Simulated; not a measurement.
# GaP: strain and displacement

```
Ga P
1.0
     0.00000    2.72525    2.72525
     2.72525    0.00000    2.72525
     2.72525    2.72525    0.00000
Ga P
1 1
Direct
  0.00000 0.00000 0.00000
  0.75000 0.75000 0.75000
```

Atoms are numbered in the order listed.

The cell is COD entry 9008846, as deposited and not checked against the literature; nothing was relaxed.

Level of theory: DFT, PBEsol, all-electron LAPW, scalar-relativistic.

The runs use a Γ-centred 12×12×12 k mesh, Fermi–Dirac smearing of 0.08 eV, basis error target 0.5 meV/atom, no spin polarisation.

The unchanged cell is at -0.57 GPa.

Semilocal functionals give too small gaps.

x, y and z are the Cartesian axes of the cell as listed; fractional coordinates follow a strain, and an engineering shear is twice the off-diagonal strain component.

**Question.** One change gave: energy change +2 meV/atom; stress change (xx, yy, zz, yz, xz, xy) 0.04, 0.04, 0.04, 0.91, 0.91, 0.91 GPa, compression positive; change of the force on Ga1 (0.079, 0.079, 0.079) eV/Å; gap on the k mesh 1.47 → 1.43 eV. Which change was it?
A. equal xy, yz and zx engineering shear strains of +2 %
B. equal xy, yz and zx engineering shear strains of -2 %
C. equal xy, yz and zx engineering shear strains of +1 %
D. equal xy, yz and zx engineering shear strains of -1 %

**Answer.** D. For equal xy, yz and zx engineering shear strains of -2 %: energy change +7 meV/atom; stress change (xx, yy, zz, yz, xz, xy) 0.15, 0.15, 0.15, 1.86, 1.86, 1.86 GPa, compression positive; change of the force on Ga1 (0.169, 0.169, 0.169) eV/Å; gap on the k mesh 1.47 → 1.29 eV. For equal xy, yz and zx engineering shear strains of +1 %: energy change +2 meV/atom; stress change (xx, yy, zz, yz, xz, xy) 0.04, 0.04, 0.04, -0.87, -0.87, -0.87 GPa, compression positive; change of the force on Ga1 (-0.070, -0.070, -0.070) eV/Å; gap on the k mesh 1.47 → 1.45 eV. For equal xy, yz and zx engineering shear strains of +2 %: energy change +6 meV/atom; stress change (xx, yy, zz, yz, xz, xy) 0.14, 0.14, 0.14, -1.71, -1.71, -1.71 GPa, compression positive; change of the force on Ga1 (-0.131, -0.131, -0.131) eV/Å; gap on the k mesh 1.47 → 1.42 eV.

Cost: 5 timed runs behind this (inputs of 2 atoms) took 40 to 77 s of wall time each (median 75 s), on one thread of Arm Neoverse V1 or Arm Neoverse V2. Launch command: `dft run input.yaml --threads 1 --pin off --max-ram 3072MiB --backend cpu --events-out ev --progress --plain --runs-dir out`. The hosts were shared, and the program was a development build.
